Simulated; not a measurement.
Here is a calculation.

input.yaml

```yaml
crystal:
  lattice:
    - [3.7500238339, 0.0, 0.0]
    - [-1.8750119169, 3.2476159049, 0.0]
    - [0.0, 0.0, 6.2348208942]
  atoms:
    - { symbol: Zr, position: [0.0, 0.0, 0.01250955] }
    - { symbol: Se, position: [0.6666666667, 0.3333333333, 0.75337843] }
    - { symbol: S, position: [0.3333333333, 0.6666666667, 0.23411203] }
kpoints:
  mp_grid: { grid: [8, 8, 5] }
scf:
  occupations: { method: fermi_dirac, width: 0.05 }
hamiltonian:
  xc: pbe
  pseudopotentials: { kind: all_electron, lapw: { basis_error: 0.002 } }
output: {}
phonons:
  method: fd
  supercell: [1, 1, 1]
```

Potentials or basis: all-electron LAPW, scalar-relativistic.

Run with:

```sh
$ dft run input.yaml --threads 2 --pin off --max-ram 6144MiB --backend cpu --events-out ev --progress --plain --runs-dir out
```

Problem. What does it give for the highest phonon frequency at Γ, LO-TO splitting left out?

Solution. 297 cm⁻¹.

Problem. What does it give for the largest force?

Solution. 0.131 eV/Å.

Problem. Estimate the band gap on the k mesh.

Solution. 0.71 eV, indirect (least direct gap 1.27 eV).

Phonon frequencies in cm⁻¹ (negative: imaginary):
```csv
q point,frequencies
"(0.000, 0.000, 0.000)",0 0 0 112 112 214 214 223 297
```

Caveat: an odd mesh through Γ misses points on the zone boundary, where band edges often lie.

Run time: the PBE phonon run behind this took 4.3 min of wall time on 2 threads of Arm Neoverse V2, with a peak memory of 0.57 GiB. The host was shared, so the time is rough. The program was a development build.
